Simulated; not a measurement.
Input for the program (plane-wave DFT), RbBH4:

```yaml
crystal:
  lattice:
    - [0.0, 3.6797805025, 3.6797805025]
    - [3.6797805025, 0.0, 3.6797805025]
    - [3.6797805025, 3.6797805025, 0.0]
  atoms:
    - { symbol: Rb, position: [0.0, 0.0, 0.0] }
    - { symbol: B, position: [0.5, 0.5, 0.5] }
    - { symbol: H, position: [0.6024152, 0.6024152, 0.6024152] }
    - { symbol: H, position: [0.1927544, 0.6024152, 0.6024152] }
    - { symbol: H, position: [0.6024152, 0.6024152, 0.1927544] }
    - { symbol: H, position: [0.6024152, 0.1927544, 0.6024152] }
basis: {}
kpoints:
  mp_grid: { grid: [4, 4, 4] }
hamiltonian:
  xc: revpbe
scf:
  occupations: { method: fixed }
  n_extra_bands: 8
output:
  forces: true
  stress: true
  eigenvalues: true
```

Command:

```bash
dft run input.yaml --threads 1 --pin off --max-ram 1331MiB --backend cpu --events-out ev --progress --plain --runs-dir out
```

From the log (HF is the Harris–Foulkes energy, dr2 the density residual in eV):

```text
scf.n_extra_bands = 8 over 8 filled bands (N_el = 16.0): the run solves 16 bands
Pseudopotential: Rb, paw, valence charge 9, recommended cutoff 420 eV (normal)
Pseudopotential: B, paw, valence charge 3, recommended cutoff 420 eV (normal)
Pseudopotential: H, paw, valence charge 1, recommended cutoff 420 eV (normal)
Crystal: 6 atoms, lattice volume = 99.654 Å³
Basis set: ecut = 420 eV, 1917 PW (Γ), exchange–correlation on 72×72×72 points (8 copies of the dense FFT grid, shifted against one another)
Bands: 16, of which v1, the nominal top of the filled ones, is band 8 counted from 1 (7 counted from 0)
Symmetry: 24 space group operations
Space group: F-43m (ITA 216), of the structure as read, at distance tolerance 4.6e-5 Å
k-points: 8 of 64 (time reversal used)
PAW frozen core: Rb, regenerated for the run's functional, and the local potential with it (the file was generated under x = pbe(κ = 0.804, μ = 0.2195), c = pbe(β = 0.0667))
PAW frozen core: B, regenerated for the run's functional, and the local potential with it (the file was generated under x = pbe(κ = 0.804, μ = 0.2195), c = pbe(β = 0.0667))
Initial density: superposition of atomic densities, corrected by the library's trained network
SCF iter   1: HF=-3494.955624 eV  Δρ=2.52e-3  dr2=5.75e-3
SCF iter   2: HF=-3494.957037 eV  Δρ=8.66e-4  dr2=6.51e-4
SCF iter   3: HF=-3494.958200 eV  Δρ=1.58e-4  dr2=3.00e-5
SCF iter   4: HF=-3494.958280 eV  Δρ=8.25e-5  dr2=8.98e-6
SCF iter   5: HF=-3494.958283 eV  Δρ=2.00e-5  dr2=2.59e-7
SCF iter   6: F=-3494.958283 eV  HF=-3494.958283 eV  Δρ=2.35e-6  dr2=3.46e-9
SCF 1 converged in 6 iterations: F = -3494.958283 eV  dr2 = 3.46e-9
SCF converged after 6 iterations
Free energy (F): -3494.958283 eV
E sigma→0 (E₀):  -3494.958283 eV
Fermi energy:    -1.592798 eV
--- Forces (eV/Å), atoms counted from 1 ---
  atom   1  Rb     0.00000000    -0.00000000    -0.00000000
  atom   2  B      0.00000000    -0.00000000    -0.00000000
  atom   3  H     -0.67327811    -0.67327811    -0.67327811
  atom   4  H     -0.67327811     0.67327811     0.67327811
  atom   5  H      0.67327811     0.67327811    -0.67327811
  atom   6  H      0.67327811    -0.67327811     0.67327811
--- Stress (GPa, compression-positive) ---
       -3.337895       0.000000      -0.000000
        0.000000      -3.337895       0.000000
       -0.000000       0.000000      -3.337895
  P = ⅓ Tr σ = -3.3379 GPa (-33.379 kbar)
```

Settings here are deliberately varied, not converged. Forces of this functional on these PAW sets can be off by 10 %.

Wall-clock times with 6 atoms in the input: PBE single point, 2.4 s; revPBE single point, 2.7 s. They ran on one thread (processor not recorded). The times give a sense of scale, and aren't a controlled comparison. The program was a development build.
